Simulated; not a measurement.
## Stress against strain in HfRh$_{3}$

```
CELL_PARAMETERS angstrom
3.91100 0.00000 0.00000
0.00000 3.91100 0.00000
0.00000 0.00000 3.91100
ATOMIC_POSITIONS crystal
Hf 0.00000 0.00000 0.00000
Rh 0.00000 0.50000 0.50000
Rh 0.50000 0.00000 0.50000
Rh 0.50000 0.50000 0.00000
```

Atom numbers follow the list: Hf1, Rh2, Rh3, Rh4.

The geometry is COD entry 1537856, unchecked; take it as a test cell.

Spin polarisation is left out, and whether a magnetic state lies lower isn't shown here.

Spin–orbit coupling is left out, though it moves levels of the heavy atoms by tenths of an eV or more.

Level of theory: DFT, PBEsol, all-electron LAPW, scalar-relativistic.

Sampling and basis: a Γ-centred 9×9×9 k mesh, Fermi–Dirac smearing of 0.05 eV, basis error target 0.5 meV/atom, no spin polarisation.

The strain is applied along the Cartesian axes of the cell as listed (γ is the engineering shear, twice εxy = εyz = εzx). Fractional coordinates are held (clamped ions).

σ is the change of stress from the unstrained cell, whose pressure is -2.99 GPa (positive in compression); in σ tension is positive, so slopes are stress–strain coefficients at that pressure. In a metal the k mesh adds noise.

Only quantities that a quadratic follows smoothly over the whole series are listed; rougher ones are left out.

| γ | σxy (GPa) |
| --- | --- |
| -0.0200 | -3.20 |
| 0.0000 | 0.00 |
| 0.0100 | 1.63 |
| 0.0200 | 3.26 |

**Question.** Fit the series and read off the stiffness at zero strain.

**Answer.** Least-squares fits y = p0 + p1 x + p2 x² to the rows give σxy (GPa): p1 = 162, p2 = 68. So C44 (clamped ions) = 162 GPa.

**Question.** One run, at γ = -0.0100, is withheld. Predict its row.

**Answer.** The fits give -1.61; the run gave -1.61.

Cost: 5 timed runs behind this (inputs of 4 atoms) took 90 s to 3.6 min of wall time each (median 95 s), on one thread of Arm Neoverse V1 or Intel Xeon 6975P-C (Granite Rapids). Launch command: `dft run input.yaml --threads 1 --pin off --max-ram 4096MiB --backend cpu --events-out ev --progress --plain --runs-dir out`. The hosts were shared, and the program was a development build.
